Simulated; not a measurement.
**BaF$_{2}$: eigenvalues along the path**

```yaml
crystal:
  lattice:
    - [0.00000, 3.10005, 3.06905]
    - [3.10005, 0.00000, 3.06905]
    - [3.10005, 3.10005, 0.00000]
  atoms:
    - { symbol: Ba, position: [0.00000, 0.00000, 0.00000] }
    - { symbol: F, position: [0.25000, 0.25000, 0.25000] }
    - { symbol: F, position: [0.75000, 0.75000, 0.75000] }
```

Atoms are numbered in the order listed.

The geometry is COD entry 9009004, unchecked; take it as a test cell. The listed cell was then made from it by scaling, straining or moving an atom.

Spin–orbit coupling is left out, though it moves levels of the heavy atoms by tenths of an eV or more.

Method: DFT, LDA, all-electron LAPW, scalar-relativistic.

Settings: a Γ-centred 8×8×8 k mesh, Fermi–Dirac smearing of 0.01 eV, basis error target 1 meV/atom, no spin polarisation.

Path points, in fractions of the reciprocal vectors: Γ (0.000, 0.000, 0.000), X (0.000, 0.500, 0.500), P (0.250, 0.750, 0.500), N (0.000, 0.500, 0.000), M (0.500, 0.500, 0.000), S (0.378, 0.622, 0.000), S0 (-0.378, 0.378, 0.000). Levels in eV from the valence-band top; bands 11 to 24, counted from the lowest band of the run. The gap is 6.47 eV, indirect from the line S0 (-0.378, 0.378, 0)–Γ to Γ.

```
# k(1/Å) point b11 b12 b13 b14 b15 b16 b17 b18 b19 b20 b21 b22 b23 b24
0.000 Γ -18.55 -18.50 -7.66 -7.66 -7.66 -1.58 -1.57 -1.57 -0.13 -0.13 -0.10 6.47 9.15 9.26
0.203 - -18.56 -18.53 -7.70 -7.70 -7.64 -1.50 -1.49 -1.45 -0.30 -0.11 -0.08 6.79 9.04 9.33
0.405 - -18.63 -18.59 -7.82 -7.82 -7.60 -1.29 -1.26 -1.15 -0.72 -0.08 -0.05 7.48 8.85 9.62
0.608 - -18.75 -18.63 -7.96 -7.95 -7.54 -1.16 -0.99 -0.95 -0.73 -0.09 -0.06 7.55 9.67 9.83
0.811 - -18.86 -18.66 -8.06 -8.05 -7.49 -1.49 -0.67 -0.63 -0.36 -0.18 -0.15 7.22 9.22 10.54
1.013 X -18.90 -18.68 -8.10 -8.09 -7.47 -1.61 -0.41 -0.36 -0.35 -0.33 -0.21 7.07 8.98 10.82
1.116 - -18.89 -18.68 -8.10 -8.07 -7.48 -1.59 -0.41 -0.36 -0.35 -0.35 -0.21 7.10 9.02 10.69
1.218 - -18.88 -18.70 -8.11 -8.03 -7.53 -1.52 -0.41 -0.40 -0.36 -0.36 -0.22 7.16 9.12 10.41
1.320 - -18.85 -18.72 -8.12 -7.96 -7.59 -1.42 -0.50 -0.38 -0.36 -0.36 -0.24 7.25 9.30 10.10
1.423 - -18.82 -18.75 -8.12 -7.87 -7.68 -1.33 -0.59 -0.37 -0.37 -0.36 -0.26 7.33 9.54 9.86
1.525 P -18.79 -18.79 -8.12 -7.78 -7.78 -1.29 -0.63 -0.37 -0.37 -0.36 -0.27 7.36 9.77 9.85
1.669 - -18.79 -18.77 -8.10 -7.78 -7.78 -1.25 -0.67 -0.56 -0.36 -0.27 -0.21 7.43 9.69 9.81
1.812 - -18.80 -18.73 -8.03 -7.80 -7.79 -1.13 -0.80 -0.77 -0.35 -0.27 -0.13 7.64 9.51 9.63
1.955 - -18.81 -18.68 -7.94 -7.82 -7.81 -1.00 -0.97 -0.92 -0.37 -0.24 -0.12 8.01 9.32 9.40
2.098 - -18.81 -18.64 -7.87 -7.84 -7.82 -1.11 -1.10 -0.79 -0.38 -0.21 -0.16 8.54 9.14 9.24
2.242 N -18.81 -18.63 -7.85 -7.84 -7.82 -1.16 -1.15 -0.71 -0.39 -0.20 -0.19 9.07 9.17 9.19
2.418 - -18.78 -18.62 -7.83 -7.83 -7.81 -1.19 -1.18 -0.68 -0.50 -0.20 -0.19 8.57 9.16 9.18
2.594 - -18.70 -18.60 -7.79 -7.78 -7.77 -1.28 -1.28 -0.81 -0.54 -0.19 -0.19 8.00 9.14 9.18
2.770 - -18.61 -18.57 -7.73 -7.72 -7.72 -1.41 -1.41 -1.17 -0.37 -0.17 -0.16 7.31 9.13 9.20
2.946 - -18.56 -18.52 -7.68 -7.68 -7.67 -1.53 -1.52 -1.46 -0.20 -0.14 -0.12 6.71 9.14 9.24
3.122 Γ -18.55 -18.50 -7.66 -7.66 -7.66 -1.58 -1.57 -1.57 -0.13 -0.13 -0.10 6.47 9.15 9.26
3.327 - -18.56 -18.53 -7.71 -7.71 -7.64 -1.49 -1.49 -1.46 -0.28 -0.11 -0.11 6.80 9.11 9.26
3.532 - -18.62 -18.60 -7.82 -7.82 -7.60 -1.27 -1.27 -1.14 -0.70 -0.07 -0.07 7.53 8.88 9.55
3.737 - -18.75 -18.64 -7.96 -7.96 -7.55 -1.16 -0.97 -0.97 -0.71 -0.07 -0.07 7.60 9.69 9.93
3.941 - -18.85 -18.67 -8.07 -8.07 -7.50 -1.50 -0.65 -0.65 -0.32 -0.16 -0.16 7.24 9.31 10.52
4.146 M -18.89 -18.69 -8.11 -8.11 -7.49 -1.62 -0.40 -0.40 -0.32 -0.32 -0.17 7.09 9.07 10.81
4.216 - -18.88 -18.69 -8.10 -8.10 -7.49 -1.61 -0.41 -0.39 -0.33 -0.32 -0.17 7.10 9.09 10.75
4.286 - -18.88 -18.70 -8.09 -8.09 -7.51 -1.58 -0.43 -0.36 -0.36 -0.33 -0.17 7.12 9.13 10.60
4.357 - -18.87 -18.71 -8.08 -8.08 -7.55 -1.53 -0.47 -0.41 -0.33 -0.32 -0.18 7.17 9.21 10.39
4.427 - -18.85 -18.72 -8.06 -8.06 -7.59 -1.46 -0.52 -0.47 -0.34 -0.27 -0.20 7.23 9.30 10.17
4.497 S -18.83 -18.73 -8.03 -8.03 -7.64 -1.38 -0.58 -0.55 -0.35 -0.24 -0.20 7.32 9.41 9.95
4.749 - -18.80 -18.71 -7.94 -7.94 -7.75 -1.11 -0.87 -0.82 -0.32 -0.27 -0.11 7.72 9.50 9.50
5.000 - -18.81 -18.64 -7.86 -7.85 -7.83 -1.13 -1.11 -0.78 -0.38 -0.20 -0.17 8.60 9.14 9.21
5.252 - -18.81 -18.64 -7.86 -7.85 -7.83 -1.13 -1.11 -0.78 -0.38 -0.20 -0.17 8.60 9.14 9.21
5.503 - -18.80 -18.71 -7.94 -7.94 -7.75 -1.11 -0.87 -0.82 -0.32 -0.27 -0.11 7.72 9.50 9.50
5.755 S0 -18.83 -18.73 -8.03 -8.03 -7.64 -1.38 -0.58 -0.55 -0.35 -0.24 -0.20 7.32 9.41 9.95
5.971 - -18.76 -18.76 -7.92 -7.92 -7.78 -1.11 -0.82 -0.79 -0.36 -0.36 -0.05 7.66 9.39 9.64
6.188 - -18.72 -18.67 -7.84 -7.82 -7.81 -1.10 -1.04 -0.83 -0.63 -0.34 0.00 7.96 9.08 9.48
6.404 - -18.63 -18.61 -7.80 -7.73 -7.73 -1.34 -1.28 -1.03 -0.55 -0.26 -0.03 7.60 9.00 9.31
6.621 - -18.56 -18.54 -7.71 -7.68 -7.68 -1.51 -1.49 -1.41 -0.26 -0.17 -0.08 6.82 9.08 9.28
6.837 Γ -18.55 -18.50 -7.66 -7.66 -7.66 -1.58 -1.57 -1.57 -0.13 -0.13 -0.10 6.47 9.15 9.26
```

Run time: the run behind this (3 atoms in its input) took 25 s of wall time on one thread of Arm Neoverse V1, with a peak memory of 0.38 GiB. The command was `dft run input.yaml --threads 1 --pin off --max-ram 4096MiB --backend cpu --events-out ev --progress --plain --runs-dir out`. The host was shared, so the time is rough. The program was a development build.
